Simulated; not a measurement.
# Clamped-ion strain scan in C

Method: DFT PBE+D3(BJ), scalar-relativistic, plane waves, PAW. The runs took a 420 eV cutoff, a Γ-centred 24×24×6 mesh and Gaussian smearing (0.15 eV). No spin polarisation. Energies are free energies at this smearing, counted from the undisturbed cell; pressure is positive in compression.

Reference structure (as given, not relaxed at this level; it stands at 1.3 GPa; this form isn't the usual structure):

```yaml
crystal:
  lattice:
    - [2.45617, 0.00000, 0.00000]
    - [-1.22809, 2.12711, 0.00000]
    - [0.00000, 0.00000, 8.52380]
  atoms:
    - { symbol: C, position: [0.33333, 0.66667, 0.00000] }
    - { symbol: C, position: [0.66667, 0.33333, 0.00000] }
```

The cell is strained by ε times the Voigt pattern (1, 0, 0, 0, 0, 0) (xx, yy, zz, yz, xz, xy; engineering shear) with fractional coordinates fixed.

Question: Over the sampled range (-0.1500 to 0.1500), is the undisturbed cell the lowest point?

Answer: Yes, every other sampled point lies higher.

Question: Which end lies higher in energy, -0.1500 or +0.1500?

Answer: -0.1500: 990.2 against 460.9.

Question: Does a gap open on the k-mesh along the scan?

Answer: Yes: there is none at the start, but one shows at ε = -0.1500, -0.0750, 0.0375, 0.1125, 0.1500, at most 1.01 eV.

The scan:

| ε | ΔE (meV/atom) |
| --- | --- |
| -0.1500 | 990.2 |
| -0.0750 | 226.0 |
| 0.0000 | 0.0 |
| 0.0375 | 29.4 |
| 0.1125 | 274.7 |
| 0.1500 | 460.9 |

Time and hardware: 6 of the runs behind this (PBE+D3(BJ) single point; inputs of 2 atoms) needed 2.2 to 8.4 s of wall time each (median 6.1 s), on one thread (processor not recorded). Launch command: `dft run input.yaml --threads 1 --pin off --max-ram 1228MiB --backend cpu --events-out ev --progress --plain --runs-dir out`. The program was a development build.
